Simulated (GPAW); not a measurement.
# TaTi (Cmmm) in GPAW: notebook

The runs below take TaTi through relaxation of cell and atoms, with PBEsol.

Everything below comes from runs of GPAW 26.7.0. Logs are shortened: lines on timing, memory, paths and dates and some standing lists are left out, and cuts for length are marked. The log counts tension as positive stress, the text compression.

### Step 1. The crystal as given

Symmetry: Cmmm, No. 65, orthorhombic system. The conventional cell has a = 3.266 Å, b = 4.595 Å, c = 4.684 Å, α = 90.00°, β = 90.00°, γ = 90.00°. Ta (site symmetry mmm) is surrounded by 4 Ta at 2.82 Å and 4 Ti at 2.86 Å. Around Ti (site symmetry mmm) lie 4 Ti at 2.82 Å and 4 Ta at 2.86 Å.

The cell comes from a database or a generator and needn't be the stable form of this composition.

### Step 2. Relaxation of cell and atoms, PBEsol, target pressure 20 GPa, at which the enthalpy is minimised

Input file run.py:

```python
from ase import Atoms
from ase.filters import FrechetCellFilter
from ase.io import write
from ase.optimize import BFGS
from ase.units import GPa
from gpaw import GPAW, PW, setup_paths

setup_paths.insert(0, '.')

atoms = Atoms(['Ta', 'Ti'],
              cell=[[1.632875675, -2.29749265, 0.0],
                    [1.632875675, 2.29749265, 0.0],
                    [0.0, 0.0, 4.68412869]],
              scaled_positions=[[0.0, 0.0, 0.0],
                                [0.5, 0.5, 0.5]],
              pbc=True)

calc = GPAW(mode=PW(600),
            xc='PBEsol',
            kpts={'size': (7, 7, 4), 'gamma': True},
            occupations={'name': 'fermi-dirac', 'width': 0.05},
            nbands=25,
            convergence={'density': 1e-05, 'forces': 0.0001},
            maxiter=150,
            txt='gpaw.txt')
atoms.calc = calc
opt = BFGS(FrechetCellFilter(atoms, scalar_pressure=20 * GPa), trajectory='relax.traj', logfile='-')
done = opt.run(fmax=0.02, steps=60)
calc.write('gs.gpw')
write('result.traj', atoms)
print('Converged:', done)
print('Cell:', atoms.cell.cellpar().round(4))
print('Volume:', round(atoms.get_volume(), 4))
print(atoms.get_scaled_positions().round(5))
```

Potentials or basis: PAW data sets generated in the run's folder for this functional, pw.

On the command line:

```bash
$ gpaw-setup -f PBEsol Ta Ti
$ OMP_NUM_THREADS=1 python run.py
```

gpaw.txt:

```text
__  _  _
 | _ |_)|_||  |
 |__||  | ||/\| - 26.7.0

Input parameters:
  mode=PW(ecut=600.0),
  convergence={'density': 1e-05, 'forces': 0.0001},
  kpts=MonkhorstPack(size=(7, 7, 4), gamma=True),
  maxiter=150,
  nbands=25,
  occupations=Occupations(name='fermi-dirac', width=0.05),
  xc=XC(name='PBEsol')

Diagonalizing LCAO Hamiltonian
Converting LCAO to pw mode

           Ti

       Ta

Atoms  # Å, Bohr magnetons
|   | symbol |        x |        y |        z |    initial magnetic moments |
|---|--------|----------|----------|----------|-----------------------------|
| 0 |     Ta | 0.000000 | 0.000000 | 0.000000 | ( 0.0000,  0.0000,  0.0000) |
| 1 |     Ti | 1.632876 | 0.000000 | 2.342064 | ( 0.0000,  0.0000,  0.0000) |

Unit cell  # Å
| periodic |        x |         y |        z |  lengths |     angles |
|----------|----------|-----------|----------|----------|------------|
|      yes | 1.632876 | -2.297493 | 0.000000 | 2.818644 |  90.000000 |
|      yes | 1.632876 |  2.297493 | 0.000000 | 2.818644 |  90.000000 |
|      yes | 0.000000 |  0.000000 | 4.684129 | 4.684129 | 109.195605 |

Number of symmetries: 8
Symmetry operations  # r_c * U_cc + t_c -> r_c
|   | kind |            matrix            |
|---|------|------------------------------|
| 0 |  E   |  1, 0, 0,  0, 1, 0,  0, 0, 1 |
| 1 |  σ   |  1, 0, 0,  0, 1, 0,  0, 0,-1 |
| 2 |  σ   |  0, 1, 0,  1, 0, 0,  0, 0, 1 |
| 3 |  C2  |  0, 1, 0,  1, 0, 0,  0, 0,-1 |
| 4 |  σ   |  0,-1, 0, -1, 0, 0,  0, 0, 1 |
| 5 |  C2  |  0,-1, 0, -1, 0, 0,  0, 0,-1 |
| 6 |  C2  | -1, 0, 0,  0,-1, 0,  0, 0, 1 |
| 7 |  i   | -1, 0, 0,  0,-1, 0,  0, 0,-1 |
[... 188 lines left out ...]
|         17 |        14.001 |     0.000 |
|         18 |        14.701 |     0.000 |
|        ... |               |           |
|         24 |        26.688 |     0.000 |

No gap
No difference between direct/indirect transitions

Stress tensor  # eV/Ang^3
|        x |        y |        z |
|----------|----------|----------|
| 0.025666 | 0.000000 | 0.000000 |
| 0.000000 | 0.017054 | 0.000000 |
| 0.000000 | 0.000000 | 0.034174 |

Forces  # eV/Ang
|       x |       y |       z |
|---------|---------|---------|
| 0.00000 | 0.00000 | 0.00000 |  # Ta   0
| 0.00000 | 0.00000 | 0.00000 |  # Ti   1

Interpolating wave functions to new cell

           Ti

       Ta

Atoms  # Å, Bohr magnetons
|   | symbol |        x |         y |        z |    initial magnetic moments |
|---|--------|----------|-----------|----------|-----------------------------|
| 0 |     Ta | 0.000000 |  0.000000 | 0.000000 | ( 0.0000,  0.0000,  0.0000) |
| 1 |     Ti | 1.602320 | -0.000000 | 2.295785 | ( 0.0000,  0.0000,  0.0000) |

Unit cell  # Å
| periodic |        x |         y |        z |  lengths |     angles |
|----------|----------|-----------|----------|----------|------------|
|      yes | 1.602320 | -2.256939 | 0.000000 | 2.767888 |  90.000000 |
|      yes | 1.602320 |  2.256939 | 0.000000 | 2.767888 |  90.000000 |
|      yes | 0.000000 |  0.000000 | 4.591569 | 4.591569 | 109.254089 |

Number of symmetries: 8
Symmetry operations  # r_c * U_cc + t_c -> r_c
|   | kind |            matrix            |
|---|------|------------------------------|
| 0 |  E   |  1, 0, 0,  0, 1, 0,  0, 0, 1 |
| 1 |  σ   |  1, 0, 0,  0, 1, 0,  0, 0,-1 |
| 2 |  σ   |  0, 1, 0,  1, 0, 0,  0, 0, 1 |
| 3 |  C2  |  0, 1, 0,  1, 0, 0,  0, 0,-1 |
| 4 |  σ   |  0,-1, 0, -1, 0, 0,  0, 0, 1 |
| 5 |  C2  |  0,-1, 0, -1, 0, 0,  0, 0,-1 |
| 6 |  C2  | -1, 0, 0,  0,-1, 0,  0, 0, 1 |
| 7 |  i   | -1, 0, 0,  0,-1, 0,  0, 0,-1 |
[... 211 lines left out ...]
           Ti

       Ta

Atoms  # Å, Bohr magnetons
|   | symbol |        x |         y |        z |    initial magnetic moments |
|---|--------|----------|-----------|----------|-----------------------------|
| 0 |     Ta | 0.000000 |  0.000000 | 0.000000 | ( 0.0000,  0.0000,  0.0000) |
| 1 |     Ti | 1.560436 | -0.000000 | 2.228080 | ( 0.0000,  0.0000,  0.0000) |

Unit cell  # Å
| periodic |        x |         y |        z |  lengths |     angles |
|----------|----------|-----------|----------|----------|------------|
|      yes | 1.560436 | -2.202782 | 0.000000 | 2.699483 |  90.000000 |
|      yes | 1.560436 |  2.202782 | 0.000000 | 2.699483 |  90.000000 |
|      yes | 0.000000 | -0.000000 | 4.456160 | 4.456160 | 109.373019 |

Number of symmetries: 8
Symmetry operations  # r_c * U_cc + t_c -> r_c
|   | kind |            matrix            |
|---|------|------------------------------|
| 0 |  E   |  1, 0, 0,  0, 1, 0,  0, 0, 1 |
| 1 |  σ   |  1, 0, 0,  0, 1, 0,  0, 0,-1 |
| 2 |  σ   |  0, 1, 0,  1, 0, 0,  0, 0, 1 |
| 3 |  C2  |  0, 1, 0,  1, 0, 0,  0, 0,-1 |
| 4 |  σ   |  0,-1, 0, -1, 0, 0,  0, 0, 1 |
| 5 |  C2  |  0,-1, 0, -1, 0, 0,  0, 0,-1 |
| 6 |  C2  | -1, 0, 0,  0,-1, 0,  0, 0, 1 |
| 7 |  i   | -1, 0, 0,  0,-1, 0,  0, 0,-1 |
[... 1148 lines left out ...]
Stress tensor  # eV/Ang^3
|         x |         y |         z |
|-----------|-----------|-----------|
| -0.120759 |  0.000000 |  0.000000 |
|  0.000000 | -0.107388 |  0.000000 |
|  0.000000 |  0.000000 | -0.108290 |

Forces  # eV/Ang
|        x |       y |       z |
|----------|---------|---------|
|  0.00000 | 0.00000 | 0.00000 |  # Ta   0
| -0.00000 | 0.00000 | 0.00000 |  # Ti   1

Interpolating wave functions to new cell

           Ti

       Ta

Atoms  # Å, Bohr magnetons
|   | symbol |        x |         y |         z |    initial magnetic moments |
|---|--------|----------|-----------|-----------|-----------------------------|
| 0 |     Ta | 0.000000 | -0.000000 | -0.000000 | ( 0.0000,  0.0000,  0.0000) |
| 1 |     Ti | 1.584821 | -0.000000 |  2.149888 | ( 0.0000,  0.0000,  0.0000) |
[... 215 lines left out ...]
Stress tensor  # eV/Ang^3
|         x |         y |         z |
|-----------|-----------|-----------|
| -0.134168 |  0.000000 |  0.000000 |
|  0.000000 | -0.119365 |  0.000000 |
|  0.000000 |  0.000000 | -0.125458 |

Forces  # eV/Ang
|        x |       y |       z |
|----------|---------|---------|
| -0.00000 | 0.00000 | 0.00000 |  # Ta   0
| -0.00000 | 0.00000 | 0.00000 |  # Ti   1

Interpolating wave functions to new cell

           Ti

       Ta

Atoms  # Å, Bohr magnetons
|   | symbol |         x |         y |         z |    initial magnetic moments |
|---|--------|-----------|-----------|-----------|-----------------------------|
| 0 |     Ta | -0.000000 | -0.000000 | -0.000000 | ( 0.0000,  0.0000,  0.0000) |
| 1 |     Ti |  1.586137 | -0.000000 |  2.149304 | ( 0.0000,  0.0000,  0.0000) |

Unit cell  # Å
| periodic |        x |         y |         z |  lengths |     angles |
|----------|----------|-----------|-----------|----------|------------|
|      yes | 1.586137 | -2.251216 | -0.000000 | 2.753870 |  90.000000 |
|      yes | 1.586137 |  2.251216 |  0.000000 | 2.753870 |  90.000000 |
|      yes | 0.000000 |  0.000000 |  4.298607 | 4.298607 | 109.665314 |

Number of symmetries: 8
Symmetry operations  # r_c * U_cc + t_c -> r_c
|   | kind |            matrix            |
|---|------|------------------------------|
| 0 |  E   |  1, 0, 0,  0, 1, 0,  0, 0, 1 |
| 1 |  σ   |  1, 0, 0,  0, 1, 0,  0, 0,-1 |
| 2 |  σ   |  0, 1, 0,  1, 0, 0,  0, 0, 1 |
| 3 |  C2  |  0, 1, 0,  1, 0, 0,  0, 0,-1 |
| 4 |  σ   |  0,-1, 0, -1, 0, 0,  0, 0, 1 |
| 5 |  C2  |  0,-1, 0, -1, 0, 0,  0, 0,-1 |
| 6 |  C2  | -1, 0, 0,  0,-1, 0,  0, 0, 1 |
| 7 |  i   | -1, 0, 0,  0,-1, 0,  0, 0,-1 |
[... 193 lines left out ...]
Stress tensor  # eV/Ang^3
|         x |         y |         z |
|-----------|-----------|-----------|
| -0.134612 |  0.000000 |  0.000000 |
|  0.000000 | -0.121124 |  0.000000 |
|  0.000000 |  0.000000 | -0.126174 |

Forces  # eV/Ang
|        x |       y |       z |
|----------|---------|---------|
|  0.00000 | 0.00000 | 0.00000 |  # Ta   0
| -0.00000 | 0.00000 | 0.00000 |  # Ti   1

Interpolating wave functions to new cell

           Ti

       Ta

Atoms  # Å, Bohr magnetons
|   | symbol |         x |         y |         z |    initial magnetic moments |
|---|--------|-----------|-----------|-----------|-----------------------------|
| 0 |     Ta | -0.000000 | -0.000000 | -0.000000 | ( 0.0000,  0.0000,  0.0000) |
| 1 |     Ti |  1.604917 | -0.000000 |  2.137593 | ( 0.0000,  0.0000,  0.0000) |

Unit cell  # Å
| periodic |        x |         y |         z |  lengths |     angles |
|----------|----------|-----------|-----------|----------|------------|
|      yes | 1.604917 | -2.233859 | -0.000000 | 2.750616 |  90.000000 |
|      yes | 1.604917 |  2.233859 |  0.000000 | 2.750616 |  90.000000 |
|      yes | 0.000000 |  0.000000 |  4.275186 | 4.275186 | 108.609269 |

Number of symmetries: 8
Symmetry operations  # r_c * U_cc + t_c -> r_c
|   | kind |            matrix            |
|---|------|------------------------------|
| 0 |  E   |  1, 0, 0,  0, 1, 0,  0, 0, 1 |
| 1 |  σ   |  1, 0, 0,  0, 1, 0,  0, 0,-1 |
| 2 |  σ   |  0, 1, 0,  1, 0, 0,  0, 0, 1 |
| 3 |  C2  |  0, 1, 0,  1, 0, 0,  0, 0,-1 |
| 4 |  σ   |  0,-1, 0, -1, 0, 0,  0, 0, 1 |
| 5 |  C2  |  0,-1, 0, -1, 0, 0,  0, 0,-1 |
| 6 |  C2  | -1, 0, 0,  0,-1, 0,  0, 0, 1 |
| 7 |  i   | -1, 0, 0,  0,-1, 0,  0, 0,-1 |
[... 445 lines left out ...]
           Ti

       Ta

Atoms  # Å, Bohr magnetons
|   | symbol |        x |         y |        z |    initial magnetic moments |
|---|--------|----------|-----------|----------|-----------------------------|
| 0 |     Ta | 0.000000 | -0.000000 | 0.000000 | ( 0.0000,  0.0000,  0.0000) |
| 1 |     Ti | 1.608295 | -0.000000 | 2.141832 | ( 0.0000,  0.0000,  0.0000) |

Unit cell  # Å
| periodic |        x |         y |         z |  lengths |     angles |
|----------|----------|-----------|-----------|----------|------------|
|      yes | 1.608295 | -2.231550 |  0.000000 | 2.750714 |  90.000000 |
|      yes | 1.608295 |  2.231550 | -0.000000 | 2.750714 |  90.000000 |
|      yes | 0.000000 | -0.000000 |  4.283664 | 4.283664 | 108.438842 |

Number of symmetries: 8
Symmetry operations  # r_c * U_cc + t_c -> r_c
|   | kind |            matrix            |
|---|------|------------------------------|
| 0 |  E   |  1, 0, 0,  0, 1, 0,  0, 0, 1 |
| 1 |  σ   |  1, 0, 0,  0, 1, 0,  0, 0,-1 |
| 2 |  σ   |  0, 1, 0,  1, 0, 0,  0, 0, 1 |
| 3 |  C2  |  0, 1, 0,  1, 0, 0,  0, 0,-1 |
| 4 |  σ   |  0,-1, 0, -1, 0, 0,  0, 0, 1 |
| 5 |  C2  |  0,-1, 0, -1, 0, 0,  0, 0,-1 |
| 6 |  C2  | -1, 0, 0,  0,-1, 0,  0, 0, 1 |
| 7 |  i   | -1, 0, 0,  0,-1, 0,  0, 0,-1 |
[... 192 lines left out ...]
Stress tensor  # eV/Ang^3
|         x |         y |         z |
|-----------|-----------|-----------|
| -0.124811 |  0.000000 |  0.000000 |
|  0.000000 | -0.124860 |  0.000000 |
|  0.000000 |  0.000000 | -0.124882 |

Forces  # eV/Ang
|        x |       y |       z |
|----------|---------|---------|
| -0.00000 | 0.00000 | 0.00000 |  # Ta   0
|  0.00000 | 0.00000 | 0.00000 |  # Ti   1

# Writing to gs.gpw (mode='')
```

Wall time 90 s (1 thread of AMD EPYC 9R45 (Zen 5), shared host); peak memory 0.37 GiB.

Results:

| Item | Value |
| --- | --- |
| Free energy | -17.4465 eV |
| Relaxed volume | 15.37 Å³/atom |
| Relaxed cell | a = 2.751 Å, b = 2.751 Å, c = 4.284 Å, α = 90.00°, β = 90.00°, γ = 108.44° |
| Space group after relaxing (to 0.05 Å) | Cmmm (No. 65) |
| Energy change on relaxing (the enthalpy is what falls) | +87.9 meV/atom |
| Ionic steps | 12 |
| Pressure after relaxing | 20.0 GPa |
| Band gap on the k mesh | none (metal or under the smearing width) |

Step by step:
```tsv
step	energy change (eV)	largest force (eV/Å)	pressure (GPa)	volume (Å³)
1	0.0000	0.0000	-4.11	35.15
2	0.0083	0.0000	5.04	33.21
3	0.2173	0.0000	21.11	30.63
4	0.1985	0.0000	20.13	30.77
5	0.1679	0.0000	18.58	30.97
6	0.1277	0.0000	16.75	31.21
7	0.1464	0.0000	17.97	31.03
8	0.1832	0.0000	20.24	30.72
9	0.1855	0.0000	20.40	30.70
10	0.1882	0.0000	20.71	30.65
11	0.1793	0.0000	20.21	30.72
12	0.1758	0.0000	20.00	30.75
```

Final structure:
```
CELL_PARAMETERS angstrom
1.60830 -2.23155 0.00000
1.60830 2.23155 0.00000
0.00000 0.00000 4.28366
ATOMIC_POSITIONS crystal
Ta 0.00000 0.00000 0.00000
Ti 0.50000 0.50000 0.50000
```

Caveat: the real-space grid changes only in steps as the cell moves.

(Part 1 of 2 ends here.)
